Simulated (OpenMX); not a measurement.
# TaRu (Cmmm) in OpenMX: a series of runs

The runs below take TaRu through single point, with PBE.

All numbers are computed with OpenMX 3.8.5; they aren't measurements. Logs are shortened: lines on timing, memory, paths and dates and some standing lists are left out, and cuts for length are marked.

## (1) The crystal as given

The structure is orthorhombic, space group Cmmm (No. 65). The conventional cell has a = 3.352 Å, b = 4.745 Å, c = 4.217 Å, α = 90.00°, β = 90.00°, γ = 90.00°. Ta (site symmetry mmm) has 4 Ru at 2.69 Å and 4 Ta at 2.90 Å as nearest neighbours. Around Ru (site symmetry mmm) lie 4 Ta at 2.69 Å and 4 Ru at 2.90 Å.

The cell comes from a database or a generator and needn't be the stable form of this composition.

## (2) Single point, PBE

TaRu.dat reads:

```
System.CurrrentDirectory             ./
System.Name                          TaRu
DATA.PATH                            ./DFT_DATA13
level.of.stdout                      1
level.of.fileout                     0
Species.Number                       2
<Definition.of.Atomic.Species
  Ta  Ta7.0-s3p2d2f1         Ta_PBE13
  Ru  Ru7.0-s3p2d2           Ru_PBE13
Definition.of.Atomic.Species>

Atoms.Number                         2
Atoms.SpeciesAndCoordinates.Unit     FRAC
<Atoms.SpeciesAndCoordinates
    1  Ta    0.5000000000    0.5000000000    0.5000000000   6.500  6.500
    2  Ru    0.0000000000    0.0000000000    0.0000000000   7.000  7.000
Atoms.SpeciesAndCoordinates>

Atoms.UnitVectors.Unit               Ang
<Atoms.UnitVectors
     1.6758892594   -2.3724272311    0.0000000000
     1.6758892594    2.3724272311    0.0000000000
     0.0000000000    0.0000000000    4.2171980051
Atoms.UnitVectors>

scf.XcType                           GGA-PBE
scf.SpinPolarization                 off
scf.ElectronicTemperature            580.226
scf.energycutoff                     400.0
scf.maxIter                          100
scf.EigenvalueSolver                 band
scf.Kgrid                            7 7 5
scf.Mixing.Type                      rmm-diisk
scf.Init.Mixing.Weight               0.05
scf.Min.Mixing.Weight                0.001
scf.Max.Mixing.Weight                0.3
scf.Mixing.History                   25
scf.Mixing.StartPulay                8
scf.criterion                        1.0e-8
scf.stress.tensor                    on
MD.Type                              nomd
```

Potentials or basis: OpenMX 2013 PBE set, Ta7.0-s3p2d2f1, Ru7.0-s3p2d2, grid cutoff 400 Ry.

The run is started by

```bash
openmx TaRu.dat -nt 1 > TaRu.std
```

TaRu.out:

```text
Required cutoff energy (Ryd) for 3D-grids = 400.0000
      Used cutoff energy (Ryd) for 3D-grids = 377.6195, 377.6195, 388.5028
  Num. of grids of a-, b-, and c-axes = 32, 32, 50

  Num.Grid1.    32
  Num.Grid2.    32
  Num.Grid3.    50

  Cell_Volume =    226.302167345036 (Bohr^3)
  GridVol     =      0.004419964206 (Bohr^3)
  Cell vectors (bohr) of the grid cell (gtv)
    gtv_a =  0.098967858983, -0.140101168582,  0.000000000000
    gtv_b =  0.098967858983,  0.140101168582,  0.000000000000
    gtv_c =  0.000000000000,  0.000000000000,  0.159386973384
    |gtv_a| =  0.171531264059
    |gtv_b| =  0.171531264059
    |gtv_c| =  0.159386973384

***********************************************************

***********************************************************
                  SCF history at MD= 1
***********************************************************

   SCF=   1  NormRD=  1.000000000000  Uele= -28.094200819663
   SCF=   2  NormRD=  1.474987813846  Uele= -28.211490613268
   SCF=   3  NormRD=  1.387344127693  Uele= -28.236305745024
   SCF=   4  NormRD=  0.843506250293  Uele= -28.443568942794
   SCF=   5  NormRD=  0.626919587344  Uele= -28.612320577113
   SCF=   6  NormRD=  0.390441725728  Uele= -28.787589357197
   SCF=   7  NormRD=  0.279071592800  Uele= -28.871080372985
   SCF=   8  NormRD=  0.196522961306  Uele= -28.941397873756
   SCF=   9  NormRD=  0.419282578068  Uele= -28.959762703471
   SCF=  10  NormRD=  0.045137626100  Uele= -29.011863154762
   SCF=  11  NormRD=  0.006061029976  Uele= -29.005647863381
   SCF=  12  NormRD=  0.002366848358  Uele= -29.005256509056
   SCF=  13  NormRD=  0.000233485093  Uele= -29.005390500524
   SCF=  14  NormRD=  0.000023733921  Uele= -29.005383757262
   SCF=  15  NormRD=  0.000008185216  Uele= -29.005376359364
   SCF=  16  NormRD=  0.000000264894  Uele= -29.005376958011
   SCF=  17  NormRD=  0.000000067438  Uele= -29.005376982367
   SCF=  18  NormRD=  0.000000021101  Uele= -29.005376971230
   SCF=  19  NormRD=  0.000000012146  Uele= -29.005376971227

***********************************************************
        Total energy (Hartree) at MD = 1
***********************************************************

  Uele.        -29.005376971227

  Ukin.         47.404023456935
  UH0.       -1965.082111090753
  UH1.           0.021298986210
  Una.         -54.412627137213
  Unl.           0.818311459994
  Uxc0.        -15.387173819395
  Uxc1.        -15.387173819395
  Ucore.      1862.222142533622
  Uhub.          0.000000000000
  Ucs.           0.000000000000
  Uzs.           0.000000000000
  Uzo.           0.000000000000
  Uef.           0.000000000000
  UvdW           0.000000000000
  Utot.       -139.803309429996

  Note:
[... 19 lines left out ...]
  (see also PRB 72, 045121(2005) for the energy contributions)

  Chemical potential (Hartree)      -0.206775748208

***********************************************************
           Eigenvalues (Hartree) of SCF KS-eq.
***********************************************************

   Chemical Potential (Hatree) =  -0.20677574820776
   Number of States            =  27.00000000000005
   Eigenvalues
              Up-spin           Down-spin

   kloop=0
   k1=  -0.42857 k2=  -0.42857 k3=  -0.40000

    1   -2.69247869206651  -2.69247869206651
    2   -1.77538671952576  -1.77538671952576
    3   -1.77143636112377  -1.77143636112377
    4   -1.77034937168146  -1.77034937168146
    5   -1.50914594561081  -1.50914594561081
    6   -1.49864658552783  -1.49864658552783
[... 13 lines left out ...]
   20    0.13005635328164   0.13005635328164
   21    0.13838894651752   0.13838894651752
   [... 24 higher levels ...]

   kloop=1
   k1=  -0.42857 k2=  -0.42857 k3=  -0.20000

    1   -2.69235885943779  -2.69235885943779
    2   -1.77590042347331  -1.77590042347331
    3   -1.77196857214897  -1.77196857214897
    4   -1.77071306440701  -1.77071306440701
    5   -1.50925741716621  -1.50925741716621
    6   -1.49878321368825  -1.49878321368825
[... 13 lines left out ...]
   20    0.13533730818254   0.13533730818254
   21    0.16032194813086   0.16032194813086
   [... 24 higher levels ...]

   [... 120 further k-points ...]

   kloop=122
   k1=   0.00000 k2=  -0.00000 k3=   0.00000

    1   -2.69525860968044  -2.69525860968044
    2   -1.77343248787761  -1.77343248787761
    3   -1.76728187622417  -1.76728187622417
    4   -1.76463840810153  -1.76463840810153
    5   -1.49923033950418  -1.49923033950418
    6   -1.48580193208419  -1.48580193208419
[... 13 lines left out ...]
   20    0.20167072723567   0.20167072723567
   21    0.24828287057664   0.24828287057664
   [... 24 higher levels ...]

***********************************************************
                   Mulliken populations
***********************************************************

  Total spin moment (muB)   0.000000000

                    Up spin      Down spin     Sum           Diff
      1   Ta      6.457121264  6.457121264  12.914242529   0.000000000
      2   Ru      7.042878736  7.042878736  14.085757471   0.000000000

 Sum of MulP: up   =    13.50000 down          =    13.50000
              total=    27.00000 ideal(neutral)=    27.00000

  Decomposed Mulliken populations

    1   Ta          Up spin      Down spin     Sum           Diff
            multiple
  s           0    1.002024625  1.002024625   2.004049249   0.000000000
   sum over m      1.002024625  1.002024625   2.004049249   0.000000000
  s           1    0.386099086  0.386099086   0.772198172   0.000000000
   sum over m      0.386099086  0.386099086   0.772198172   0.000000000
  s           2   -0.010916187 -0.010916187  -0.021832374   0.000000000
   sum over m     -0.010916187 -0.010916187  -0.021832374   0.000000000
   sum over m+mul  1.377207523  1.377207523   2.754415047   0.000000000
  px          0    0.996291382  0.996291382   1.992582765   0.000000000
  py          0    0.996339347  0.996339347   1.992678694   0.000000000
  pz          0    0.997593471  0.997593471   1.995186943   0.000000000
   sum over m      2.990224201  2.990224201   5.980448401   0.000000000
  px          1    0.118200830  0.118200830   0.236401660   0.000000000
  py          1    0.123043199  0.123043199   0.246086397   0.000000000
  pz          1    0.106929864  0.106929864   0.213859728   0.000000000
   sum over m      0.348173892  0.348173892   0.696347785   0.000000000
   sum over m+mul  3.338398093  3.338398093   6.676796186   0.000000000
  d3z^2-r^2   0    0.299149444  0.299149444   0.598298889   0.000000000
  dx^2-y^2    0    0.329908627  0.329908627   0.659817254   0.000000000
  dxy         0    0.367710771  0.367710771   0.735421543   0.000000000
  dxz         0    0.383653716  0.383653716   0.767307433   0.000000000
  dyz         0    0.291950956  0.291950956   0.583901913   0.000000000
   sum over m      1.672373515  1.672373515   3.344747031   0.000000000
  d3z^2-r^2   1   -0.014316960 -0.014316960  -0.028633920   0.000000000
  dx^2-y^2    1   -0.020707817 -0.020707817  -0.041415634   0.000000000
  dxy         1   -0.014980229 -0.014980229  -0.029960458   0.000000000
  dxz         1   -0.013823725 -0.013823725  -0.027647450   0.000000000
  dyz         1   -0.024605627 -0.024605627  -0.049211254   0.000000000
   sum over m     -0.088434358 -0.088434358  -0.176868717   0.000000000
   sum over m+mul  1.583939157  1.583939157   3.167878314   0.000000000
  f5z^2-3r^2  0    0.031118134  0.031118134   0.062236268   0.000000000
  f5xz^2-xr^2 0    0.015436854  0.015436854   0.030873708   0.000000000
  f5yz^2-yr^2 0    0.019362915  0.019362915   0.038725830   0.000000000
  fzx^2-zy^2  0    0.017040635  0.017040635   0.034081271   0.000000000
  fxyz        0    0.032551342  0.032551342   0.065102683   0.000000000
  fx^3-3*xy^2 0    0.012340622  0.012340622   0.024681244   0.000000000
  f3yx^2-y^3  0    0.029725989  0.029725989   0.059451978   0.000000000
   sum over m      0.157576491  0.157576491   0.315152982   0.000000000
   sum over m+mul  0.157576491  0.157576491   0.315152982   0.000000000

    2   Ru          Up spin      Down spin     Sum           Diff
            multiple
  s           0    0.282388646  0.282388646   0.564777293   0.000000000
   sum over m      0.282388646  0.282388646   0.564777293   0.000000000
  s           1    0.002450157  0.002450157   0.004900315   0.000000000
   sum over m      0.002450157  0.002450157   0.004900315   0.000000000
  s           2    0.000533564  0.000533564   0.001067129   0.000000000
   sum over m      0.000533564  0.000533564   0.001067129   0.000000000
   sum over m+mul  0.285372368  0.285372368   0.570744736   0.000000000
  px          0    0.994506758  0.994506758   1.989013516   0.000000000
  py          0    0.997065424  0.997065424   1.994130848   0.000000000
  pz          0    0.993762545  0.993762545   1.987525091   0.000000000
   sum over m      2.985334727  2.985334727   5.970669454   0.000000000
  px          1    0.098488790  0.098488790   0.196977580   0.000000000
  py          1    0.120920464  0.120920464   0.241840928   0.000000000
  pz          1    0.106790955  0.106790955   0.213581911   0.000000000
   sum over m      0.326200209  0.326200209   0.652400418   0.000000000
   sum over m+mul  3.311534936  3.311534936   6.623069872   0.000000000
  d3z^2-r^2   0    0.657636271  0.657636271   1.315272541   0.000000000
  dx^2-y^2    0    0.727038821  0.727038821   1.454077642   0.000000000
  dxy         0    0.661950090  0.661950090   1.323900181   0.000000000
  dxz         0    0.766940685  0.766940685   1.533881370   0.000000000
  dyz         0    0.668438848  0.668438848   1.336877695   0.000000000
   sum over m      3.482004715  3.482004715   6.964009429   0.000000000
  d3z^2-r^2   1   -0.005918639 -0.005918639  -0.011837279   0.000000000
  dx^2-y^2    1   -0.007176728 -0.007176728  -0.014353456   0.000000000
  dxy         1   -0.011457627 -0.011457627  -0.022915255   0.000000000
  dxz         1   -0.001997447 -0.001997447  -0.003994895   0.000000000
  dyz         1   -0.009482841 -0.009482841  -0.018965683   0.000000000
   sum over m     -0.036033283 -0.036033283  -0.072066567   0.000000000
   sum over m+mul  3.445971431  3.445971431   6.891942863   0.000000000

***********************************************************
       xyz-coordinates (Ang) and forces (Hartree/Bohr)
***********************************************************

<coordinates.forces
  2
    1    Ta     1.67589   0.00000   2.10860  -0.000000000127  0.000000000000 -0.000000000000
    2    Ru     0.00000   0.00000   0.00000   0.000000000128 -0.000000000000  0.000000000000
coordinates.forces>

***********************************************************
       Fractional coordinates of the final structure
***********************************************************

     1     Ta     0.50000000000000   0.50000000000000   0.50000000000000
     2     Ru     0.00000000000000   0.00000000000000   0.00000000000000
```

It took 5.7 min on 1 thread of Intel Xeon Platinum 8488C (Sapphire Rapids), shared host; peak memory 0.77 GiB.

What came out:

```
Free energy            : -3804.2668 eV
Pressure               : -8.9 GPa
Band gap on the k mesh : none (metal or under the smearing width)
Mulliken charges       : Ta +0.09; Ru -0.09 e
```

Levels at points of the mesh, in eV from the Fermi level:
```csv
k point,band 11,band 12,band 13,band 14,band 15,band 16
"(0.00, 0.00, 0.00)",-2.51,-1.52,-0.32,-0.23,0.97,2.27
```

Caveat: Mulliken charges move with the basis; the basis of atomic orbitals isn't converged, which shifts pressures, moduli and gaps. The run has no spin-orbit coupling, so splittings on Ta are missing.

(Continued in part 2 of 2.)
